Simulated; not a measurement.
## Nb3Si: single point with PBE

Crystal: Nb3Si.

```xyz
4
Lattice="4.2200 0.0000 0.0000 0.0000 4.2200 0.0000 0.0000 0.0000 4.2200" Properties=species:S:1:pos:R:3 pbc="T T T"
Nb    2.1100    2.1100    0.0000
Nb    2.1100    0.0000    2.1100
Nb    0.0000    2.1100    2.1100
Si    0.0000    0.0000    0.0000
```

```json
{
 "Program": "unnamed code",
 "Task": "single point",
 "Functional": "PBE",
 "Potentials or basis": "built-in PAW",
 "Cutoff": "420 eV (not typed: the program's choice for these potentials)",
 "k mesh": "6 × 6 × 6",
 "Occupations": "fermi-dirac, width 0.05 eV",
 "Spin": "no spin polarisation"
}
```

```
Pressure               : -15.4 GPa
Band gap on the k mesh : none (metal or under the smearing width)
```

Levels at points of the mesh, in eV from the Fermi level:
| k point | band 18 | band 19 | band 20 | band 21 | band 22 | band 23 | band 24 | band 25 | band 26 |
| --- | --- | --- | --- | --- | --- | --- | --- | --- | --- |
| (0.00, 0.00, 0.00) | -2.41 | -2.41 | -0.35 | -0.35 | -0.35 | 1.43 | 1.43 | 1.43 | 3.43 |
| (0.00, 0.00, -0.50) | -1.80 | -1.05 | 0.00 | 0.00 | 0.27 | 0.29 | 1.26 | 1.55 | 1.55 |
| (0.00, -0.50, -0.50) | -1.16 | -1.16 | -1.03 | 0.08 | 0.08 | 0.96 | 1.30 | 1.30 | 1.32 |
| (-0.50, -0.50, -0.50) | -1.93 | -1.93 | -0.04 | -0.04 | -0.04 | 1.29 | 1.29 | 1.29 | 1.60 |

Wall time 1.7 s on 2 threads of Intel(R) Xeon(R) Processor @ 2.70GHz, on a shared host, peak memory 0.38 GiB.

Caveat: so large a pressure means that the cell lies far from this level's equilibrium, or that cutoff or potentials fall short.
